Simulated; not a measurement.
Runs of the program on TiPd. Symmetry: Pm-3m, No. 221, cubic system. Conventional cell: a = 3.180 Å, b = 3.180 Å, c = 3.180 Å, α = 90.00°, β = 90.00°, γ = 90.00°. Around Pd (site symmetry m-3m) lie 8 Ti at 2.75 Å. Ti (site symmetry m-3m) is surrounded by 8 Pd at 2.75 Å.

```tsv
task	level	cell	k mesh	atoms under strain	points for each segment of the path	mesh quality	gap on the mesh (eV)	pressure (GPa)	relaxed volume (Å³/atom)
relaxation of cell and atoms	B3LYP	relaxed	4 × 4 × 4	-	-	coarse	none	0.0	16.18
relaxation of cell and atoms	HSE03	relaxed	4 × 4 × 4	-	-	coarse	none	0.0	(b)
elastic constants	PBEsol	as given	6 × 6 × 6	relaxed	-	not flagged	none	-7.3	-
relaxation of cell and atoms	HSE06	relaxed	4 × 4 × 4	-	-	coarse	none	0.0	(a)
band structure	HSE03	as given	4 × 4 × 4	-	4	coarse	none	-4.0	-
```

Alike in all rows: potentials or basis built-in PAW; no spin polarisation; cutoff (eV) 420; smearing fermi-dirac 0.05 eV.

Estimate the missing entries.

(a) 15.63; (b) 15.67.

Caveats: some runs use coarse meshes; the PAW data sets come from PBE, with cores solved anew for the run's functional, which leaves a small shift of forces and pressure; the plane-wave basis is chosen anew once the cell has moved, so the energies of steps on either side of that aren't comparable (some runs); the cell is more than 3 GPa from zero pressure, which shifts response properties (some runs); the elastic tensor has a negative eigenvalue, so either the cell is unstable as it stands or the mesh is too thin (some runs); the thresholds are loose for stress (some runs).

A k mesh can miss the band edges, and the runs leave out spin-orbit coupling on Pd.

A gap of «none» marks a metal or a gap under the smearing width.

Runs at the PBE level aren't shown here.

Wall times with 2 atoms in the input: PBEsol elastic-constant run, 3.3 s; B3LYP cell relaxation, 16 s; HSE03 cell relaxation, 29 s; HSE06 cell relaxation, 30 s; HSE03 band structure, 32 s. They ran on 2 threads of various AMD EPYC and Intel Xeon processors. Launch command: `dft run input.yaml --threads 2 --pin off --max-ram 5632MiB --backend cpu --events-out ev --progress --plain --runs-dir out`. This isn't a like-for-like benchmark. The hosts were shared with other jobs. The program was a development build.
